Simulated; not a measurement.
The calculation used DFT PBE, scalar-relativistic, plane waves, PAW. All cells share a 420 eV cutoff and Γ-centred k meshes spaced at most about 0.3 Å⁻¹ (2π included). No spin polarisation.

All energies are static (0 K, no zero-point motion).

**Question.** Order these relaxed structures of BN by energy, lowest first, with the energy over the lowest of them.
1.

```xyz
8
Lattice="-3.0164 3.0164 1.9394 3.0164 -3.0164 1.9394 3.0164 3.0164 -1.9394" Properties=species:S:1:pos:R:3 pbc="T T T"
B    -0.7152    1.5082    2.4242
B     3.7316    1.5082    0.4848
B     1.5082    0.7152    1.4545
B     1.5082    2.3012   -0.4848
N     0.6921    1.5082    2.4242
N     2.3242    1.5082    0.4848
N     1.5082   -0.6921    1.4545
N     1.5082    3.7085   -0.4848
```

2.

```xyz
8
Lattice="0.0000 3.4335 3.5260 2.5076 0.0000 3.5260 2.5076 3.4335 0.0000" Properties=species:S:1:pos:R:3 pbc="T T T"
B     1.2538    1.7168    0.7056
B     1.2538    1.7168    2.8204
B     2.5076    3.4335    1.0574
B     2.5076    3.4335    5.9946
N     2.5076    1.2184    3.5260
N     2.5076    5.6487    3.5260
N     1.2538    0.4984    1.7630
N     1.2538    2.9352    1.7630
```

3.

```xyz
2
Lattice="0.0000 1.8124 1.8124 1.8124 0.0000 1.8124 1.8124 1.8124 0.0000" Properties=species:S:1:pos:R:3 pbc="T T T"
B     1.8124    1.8124    1.8124
N     2.7186    2.7186    2.7186
```

**Answer.** 3 (0 meV/atom), 1 (269 meV/atom), 2 (406 meV/atom). Forms: cell 3 zinc blende type, F-43m; cell 1 I-42d; cell 2 Fddd. Counting N atoms around B (those within 1.25 times the shortest such distance or 1.15 times the sum of covalent radii): cell 3 has B 4; cell 1 has B 3; cell 2 has B 4. Origin: cell 1 and cell 2, invented; cell 3, reached from a cell as deposited in COD, among other starts. Shaken at random and relaxed again, cell 1 came back. Shaken at random and relaxed again, cell 3 came back. The lowest form computed isn't among them: it has the hexagonal BN type, space group P6_3/mmc (No. 194), 11.4 Å³/atom, is reached from a Materials Project cell and lies 77 meV/atom below the best shown.

Cells without such a test can be saddle points. Some types were kept out of the candidates beforehand, so the set may lack a known form.
